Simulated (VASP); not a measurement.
# GaAs (P6_3mc) in VASP: settings compared, part 2 of 2

VASP 6.6.1. The steps go on from the part before.

### 3 Relaxation of cell and atoms, PBE+D3

Input file INCAR:

```
SYSTEM = GaAs
ALGO = Fast
EDIFF = 1E-7
EDIFFG = -0.02
ENCUT = 600
GGA = PE
IBRION = 2
ISIF = 3
ISMEAR = -1
IVDW = 11
LASPH = .TRUE.
LCHARG = .FALSE.
LREAL = .FALSE.
LWAVE = .FALSE.
NELM = 80
NSW = 40
PREC = Accurate
SIGMA = 0.05
```

Input file KPOINTS:

```
k-points
0
G
  8 8 4
  0 0 0
```

Input file POSCAR:

```
GaAs
1.0
    3.9935904432      0.0000000000      0.0000000000
   -1.9967952216      3.4585507761      0.0000000000
    0.0000000000      0.0000000000      6.5861091900
As Ga
2 2
Direct
    0.6666666667      0.3333333333      0.8740159000
    0.3333333333      0.6666666667      0.3740159000
    0.6666666667      0.3333333333      0.4999841000
    0.3333333333      0.6666666667      0.9999841000
```

Potentials or basis: VASP PAW PBE potentials, release 64 (As, Ga_d).

Started as:

```bash
cat potpaw_PBE.64/As/POTCAR potpaw_PBE.64/Ga_d/POTCAR > POTCAR
mpirun -np 1 vasp_std > vasp.out
```

OUTCAR:

```text
SYSTEM = GaAs
   EDIFF = 1E-7
   EDIFFG = -0.02
   ENCUT = 600
   GGA = PE
   IBRION = 2
   ISIF = 3
   ISMEAR = -1
   IVDW = 11
   LASPH = .TRUE.
   LREAL = .FALSE.
   NELM = 80
   NSW = 40
   PREC = Accurate
 IVDW          = 11

 ion  position               nearest neighbor table
   1  0.667  0.333  0.874-   4 2.45   4 2.45   4 2.45   3 2.46
   2  0.333  0.667  0.374-   3 2.45   3 2.45   3 2.45   4 2.46
   3  0.667  0.333  0.500-   2 2.45   2 2.45   2 2.45   1 2.46
   4  0.333  0.667  1.000-   1 2.45   1 2.45   1 2.45   2 2.46

  LATTYP: Found a hexagonal cell.
 ALAT       =     3.9935904432
 C/A-ratio  =     1.6491699096

  Lattice vectors:

 A1 = (   3.9935904432,   0.0000000000,   0.0000000000)
 A2 = (  -1.9967952216,   3.4585507761,   0.0000000000)
 A3 = (   0.0000000000,   0.0000000000,   6.5861091900)

Analysis of symmetry for initial positions (statically):
=====================================================================
 Subroutine PRICEL returns:
 Original cell was already a primitive cell.

 Routine SETGRP: Setting up the symmetry group for a
 hexagonal supercell.

 Subroutine GETGRP returns: Found 12 space group operations
 (whereof  6 operations were pure point group operations)
 out of a pool of 24 trial point group operations.

The static configuration has the point symmetry C_3v.
 The point group associated with its full space group is C_6v.

Analysis of symmetry for dynamics (positions and initial velocities):
=====================================================================
 Subroutine PRICEL returns:
 Original cell was already a primitive cell.

 Routine SETGRP: Setting up the symmetry group for a
 hexagonal supercell.

 Subroutine GETGRP returns: Found 12 space group operations
 (whereof  6 operations were pure point group operations)
 out of a pool of 24 trial point group operations.

The dynamic configuration has the point symmetry C_3v.
 The point group associated with its full space group is C_6v.

 Subroutine INISYM returns: Found 12 space group operations
 (whereof  6 operations are pure point group operations),
 and found     1 'primitive' translations

----------------------------------------------------------------------------------------

                                     Primitive cell

  volume of cell :      90.9676

  direct lattice vectors                    reciprocal lattice vectors
     3.993590443  0.000000000  0.000000000     0.250401240  0.144569223  0.000000000
    -1.996795222  3.458550776  0.000000000     0.000000000  0.289138447  0.000000000
     0.000000000  0.000000000  6.586109190     0.000000000  0.000000000  0.151834713

  length of vectors
     3.993590443  3.993590443  6.586109190     0.289138447  0.289138447  0.151834713

  position of ions in fractional coordinates (direct lattice)
     0.666666667  0.333333333  0.874015900
     0.333333333  0.666666667  0.374015900
     0.666666667  0.333333333  0.499984100
     0.333333333  0.666666667  0.999984100

  ion indices of the primitive-cell ions
   primitive index   ion index
                 1           1
                 2           2
                 3           3
                 4           4

----------------------------------------------------------------------------------------

 KPOINTS: k-points

Automatic generation of k-mesh.
 Grid dimensions read from file:
 generate k-points for:    8    8    4

 Generating k-lattice:

  Cartesian coordinates                     Fractional coordinates (reciprocal lattice)
     0.031300155  0.018071153  0.000000000     0.125000000  0.000000000  0.000000000
     0.000000000  0.036142306  0.000000000     0.000000000  0.125000000  0.000000000
     0.000000000  0.000000000  0.037958678     0.000000000  0.000000000  0.250000000

  Length of vectors
     0.036142306  0.036142306  0.037958678

  Shift w.r.t. Gamma in fractional coordinates (k-lattice)
     0.000000000  0.000000000  0.000000000

 Subroutine IBZKPT returns following result:
 ===========================================

 Found     30 irreducible k-points:

 Following reciprocal coordinates:
            Coordinates               Weight
  0.000000  0.000000  0.000000      1.000000
  0.125000  0.000000  0.000000      6.000000
  0.250000  0.000000  0.000000      6.000000
  0.375000  0.000000  0.000000      6.000000
  0.500000  0.000000  0.000000      3.000000
  0.125000  0.125000  0.000000      6.000000
[... 16 lines left out ...]
  0.250000  0.000000  0.500000      6.000000
  0.375000  0.000000  0.500000      6.000000
 [... further k-points ...]
   k-points           NKPTS =     30   k-points in BZ     NKDIM =     30   number of bands    NBANDS=     22
   number of dos      NEDOS =    301   number of ions     NIONS =      4
   total plane-waves  NPLWV =  55296
   dimension x,y,z NGX =    32 NGY =   32 NGZ =   54
   dimension x,y,z NGXF=    64 NGYF=   64 NGZF=  108
   ions per type =               2   2
   NGX,Y,Z   is equivalent  to a cutoff of  13.32, 13.32, 13.63 a.u.
   NGXF,Y,Z  is equivalent  to a cutoff of  26.64, 26.64, 27.26 a.u.
 SYSTEM =  GaAs
   PREC   = accura    normal or accurate (medium, high low for compatibility)
   ISTART =      0    job   : 0-new  1-cont  2-samecut
   ICHARG =      2    charge: 1-file 2-atom 10-const
   ISPIN  =      1    spin polarized calculation?
   LNONCOLLINEAR =      F non collinear calculations
   LSORBIT =      F    spin-orbit coupling
   LASPH  =      T    aspherical Exc in radial PAW
   ENCUT  =  600.0 eV  44.10 Ry    6.64 a.u.   7.98  7.98 13.15*2*pi/ulx,y,z
   NELM   =     80;   NELMIN=  2; NELMDL= -5     # of ELM steps
   EDIFF  = 0.1E-06   stopping-criterion for ELM
   LREAL  =      F    real-space projection
   EDIFFG = -.2E-01   stopping-criterion for IOM
   NSW    =     40    number of steps for IOM
   IBRION =      2    ionic relax: 0-MD 1-quasi-New 2-CG
   NFREE  =      1    steps in history (QN), initial steepest desc. (CG)
   ISIF   =      3    stress and relaxation
   ISYM   =      2    0-nonsym 1-usesym 2-fastsym
   POTIM  = 0.5000    time-step for ionic-motion
   TEBEG  =    0.0;   TEEND  =   0.0 temperature during run
   PSTRESS=    0.0 pullay stress
   NELECT =      36.0000    total number of electrons
   NUPDOWN=      -1.0000    fix difference up-down
   EMIN   =  10.00;   EMAX   =-10.00  energy-range for DOS
   EFERMI =   0.00;   METHOD = LEGACY
   ISMEAR =    -1;   SIGMA  =   0.05  broadening in eV -4-tet -1-fermi 0-gaus
   EFERMI_NEDOS =   21; number of points for ismear=-14 and -15
   IALGO  =     68    algorithm
   IMIX   =      4    mixing-type and parameters
     AMIX     =   0.40;   BMIX     =  1.00
     AMIX_MAG =   1.60;   BMIX_MAG =  1.00
  volume/ion in A,a.u.               =      22.74       153.47
  Fermi-wavevector in a.u.,A,eV,Ry     =   1.201933  2.271323 19.655549  1.444642
  Thomas-Fermi vector in A             =   2.337728
   LORBIT       =      0    0 simple, 1 ext, 2 COOP (PROOUT), +10 PAW based schemes
   GGA     = PE    functional components
   LHFCALC =     F    Hartree Fock is set to
   AEXX    =    0.0000 exact exchange contribution
   IVDW    =    11    specifies the selected vdW correction
   LEPSILON=     F    determine dielectric tensor
   LRPA    =     F    only Hartree local field effects (RPA)
 conjugate gradient relaxation of ions
 non-spin polarized calculation
 RMM-DIIS sequential band-by-band and
  energy-cutoff  :      600.00
  volume of cell :       90.97
 maximum number of plane-waves:      3062
 NGX is ok and might be reduce to    32
   NGX = 15   NGY = 15   NGZ = 27

--------------------------------------- Ionic step        1  -------------------------------------------

 number of electron      35.9999993 magnetization

 Free energy of the ion-electron system (eV)
  ---------------------------------------------------
  ext. energy  EPLUGINS =         0.00000000
  ---------------------------------------------------
  free energy    TOTEN  =       -16.46418174 eV

  energy without entropy =      -16.46412235  energy(sigma->0) =      -16.46415204

------------------------ aborting loop because EDIFF is reached ----------------------------------------

 Edisp (eV)   -0.88814

 E8    (eV) :    -0.5343
[... 75 lines left out ...]
--------------------------------------- Ionic step        3  -------------------------------------------

 number of electron      35.9999989 magnetization

 Free energy of the ion-electron system (eV)
  ---------------------------------------------------
  ext. energy  EPLUGINS =         0.00000000
  ---------------------------------------------------
  free energy    TOTEN  =       -16.49104597 eV

  energy without entropy =      -16.49082872  energy(sigma->0) =      -16.49093735

 E-fermi :   3.9365     XC(G=0):  -9.4537

 val. band max:        3.7628700140   @ k =   0.0000   0.0000   0.0000
 cond. band min:       4.0696540379   @ k =   0.0000   0.0000   0.0000
 fundamental gap:      0.3067840238
 Fermi energy:         3.9364958584

 k-point     1 :       0.0000    0.0000    0.0000
  band No.  band energies     occupation
      1     -11.1687      2.00000
      2     -11.0990      2.00000
      3     -11.0957      2.00000
      4     -11.0957      2.00000
      5     -11.0843      2.00000
      6     -11.0843      2.00000
[... 589 lines left out ...]
     21       7.0645      0.00000
     22       7.0645      0.00000

 [... further k-points ...]

------------------------ aborting loop because EDIFF is reached ----------------------------------------

 Edisp (eV)   -0.87059

 E8    (eV) :    -0.5241
[... 27 lines left out ...]
  FREE ENERGIE OF THE ION-ELECTRON SYSTEM (eV)
  ---------------------------------------------------
  free  energy   TOTEN  =       -17.3616359114 eV

  energy  without entropy=      -17.3614186677  energy(sigma->0) =      -17.36152729

 reached required accuracy - stopping structural energy minimisation
```

CONTCAR:

```text
GaAs
   1.00000000000000
     4.0231187301088527    0.0000000000000000   -0.0000000000000000
    -2.0115593650544263    3.4841230226928150    0.0000000000000000
     0.0000000000000000    0.0000000000000000    6.6343122215623271
  As              Ga
     2     2
Direct
     0.6666666667000030    0.3333333332999970    0.8738988286577498
     0.3333333332999970    0.6666666667000030    0.3738988286577498
     0.6666666667000030    0.3333333332999970    0.5001011713422525
     0.3333333332999970    0.6666666667000030    0.0001011713422526

  0.00000000E+00  0.00000000E+00  0.00000000E+00
  0.00000000E+00  0.00000000E+00  0.00000000E+00
  0.00000000E+00  0.00000000E+00  0.00000000E+00
  0.00000000E+00  0.00000000E+00  0.00000000E+00
```

Wall time 3.6 min (1 thread of Intel Xeon Platinum 8488C (Sapphire Rapids), shared host); peak memory 0.28 GiB.

Results:

```
Free energy                            : -17.3616 eV
Relaxed volume                         : 23.25 Å³/atom
Relaxed cell                           : a = 4.023 Å, b = 4.023 Å, c = 6.634 Å, α = 90.00°, β = 90.00°, γ = 120.00°
Space group after relaxing (to 0.05 Å) : P6_3mc (No. 186)
Energy gained by relaxing              : 2.3 meV/atom
Ionic steps                            : 3
Pressure after relaxing                : 0.0 GPa
Band gap on the k mesh                 : 0.31 eV, direct
Dispersion energy per atom             : -0.218 eV
```

The path:
```tsv
step	energy change (eV)	largest force (eV/Å)	pressure (GPa)	volume (Å³)
1	0.0000	0.0223	1.51	90.97
2	-0.0079	0.0094	-0.53	93.81
3	-0.0093	0.0003	0.00	92.99
```

Final structure:
```cif
data_structure
_symmetry_space_group_name_H-M 'P 1'
_symmetry_Int_Tables_number 1
_cell_length_a 4.0231
_cell_length_b 4.0231
_cell_length_c 6.6343
_cell_angle_alpha 90.000
_cell_angle_beta 90.000
_cell_angle_gamma 120.000
_cell_volume 92.99
loop_
_atom_site_label
_atom_site_type_symbol
_atom_site_fract_x
_atom_site_fract_y
_atom_site_fract_z
_atom_site_occupancy
As1 As 0.66667 0.33333 0.87390 1
As2 As 0.33333 0.66667 0.37390 1
Ga1 Ga 0.66667 0.33333 0.50010 1
Ga2 Ga 0.33333 0.66667 0.00010 1
```

### 4 The reference run

An earlier run on the cell as given: functional PBEsol; potentials or basis VASP PAW PBE potentials, release 64 (As, Ga_d); cutoff 520 eV; k mesh 8 × 8 × 4; occupations fermi-dirac, width 0.05 eV; no spin polarisation.

* Pressure: -0.2 GPa
* Largest force: 0.007 eV/Å
* Band gap on the k mesh: 0.41 eV, direct

### 5 Overview

| task | level | cell | cutoff (eV) | smearing | ladder | gap on the mesh (eV) | pressure (GPa) | largest force (eV/Å) |
| --- | --- | --- | --- | --- | --- | --- | --- | --- |
| single point | PBE | as given | 520 | gaussian 0.028 eV | - | 0.47 | 2.9 | 0.01 |
| relaxation of cell and atoms | PBE+D3 | relaxed | 600 | fermi-dirac 0.05 eV | - | 0.31 | 0.0 | - |
| single point | PBEsol | as given | 520 | fermi-dirac 0.05 eV | free | 0.41 | -0.2 | 0.01 |

Alike in all rows: potentials or basis VASP PAW PBE potentials, release 64 (As, Ga_d); no spin polarisation; k mesh 8 × 8 × 4.

Caveats: the PAW data sets were made with another functional, which shifts forces and pressure a little (some runs).

Total energies depend on the potentials used, so only differences within one code and one set of settings carry meaning.
